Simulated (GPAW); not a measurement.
# LiAu in GPAW: convergence with smearing width (eV)

Input of the first run (smearing width (eV) 0.5); the others differ in this setting and in those tied to it:

run.py

```python
from ase.dft.bandgap import bandgap
from ase.io import read, write
from ase.units import GPa
from gpaw import GPAW, PW

atoms = read('POSCAR')

calc = GPAW(mode=PW(800),
            xc='RPBE',
            kpts={'size': (9, 9, 9), 'gamma': True},
            occupations={'name': 'marzari-vanderbilt', 'width': 0.5},
            nbands=15,
            convergence={'density': 1e-05, 'energy': 1e-05},
            maxiter=100,
            txt='gpaw.txt')
atoms.calc = calc
energy = atoms.get_potential_energy()
forces = atoms.get_forces()
stress = atoms.get_stress()
calc.write('gs.gpw')
write('result.traj', atoms)
print(f'Energy: {energy:.6f} eV')
print('Forces (eV/A):')
print(forces.round(4))
print('Stress (GPa):', (stress / GPa).round(3))
print('Fermi level:', round(calc.get_fermi_level(), 4), 'eV')
print(f'Gap: {bandgap(calc)[0]:.4f} eV, direct: {bandgap(calc, direct=True)[0]:.4f} eV')
```

Contents of POSCAR:

```
LiAu
1.0
    3.0839482400      0.0000000000      0.0000000000
    0.0000000000      3.0839482400      0.0000000000
    0.0000000000      0.0000000000      3.0839482400
Au Li
1 1
Direct
    0.5000000000      0.5000000000      0.5000000000
    0.0000000000      0.0000000000      0.0000000000
```

Potentials or basis: the program's PAW data sets (release 1.2.1) made for this functional, pw.

Launch:

```bash
$ OMP_NUM_THREADS=1 python run.py
```

The cell comes from a database or a generator and needn't be the stable form of this composition.

Hardware: 1 thread of Arm Neoverse V1 (shared host).

| smearing width (eV) | energy less the tightest run, at zero smearing (meV/atom) | pressure (GPa) | SCF cycles | CPU time (s) | peak memory (GiB) |
| --- | --- | --- | --- | --- | --- |
| 0.5 | -2.80 | 6.25 | 10 | 16 | 0.15 |
| 0.3 | 0.02 | 6.36 | 10 | 16 | 0.15 |
| 0.2 | 0.43 | 6.42 | 10 | 16 | 0.15 |
| 0.15 | 0.32 | 6.43 | 10 | 15 | 0.15 |
| 0.1 | 0.10 | 6.44 | 10 | 16 | 0.15 |
| 0.05 | -0.10 | 6.43 | 10 | 16 | 0.15 |
| 0.025 | -0.04 | 6.43 | 10 | 16 | 0.15 |
| 0.01 | 0.00 | 6.43 | 10 | 16 | 0.15 |

Against the tightest run, the energy stays within 1 meV/atom from 0.3 on; the pressure stays within 0.1 GPa from 0.3 on. Narrower smearing needs a denser k mesh, so at a fixed mesh the narrowest width isn't the most accurate. The tightest run that finished is the yardstick and may itself not be fully converged.

Caveat, for the tightest run too: with these Cu and Au data sets, volumes or pressures lay over 1.5 % or 2 GPa off other programs in two to four cells of ten; this smearing can pin the Fermi level at a band edge. Spin-orbit coupling is left out, which matters for the levels of Au.
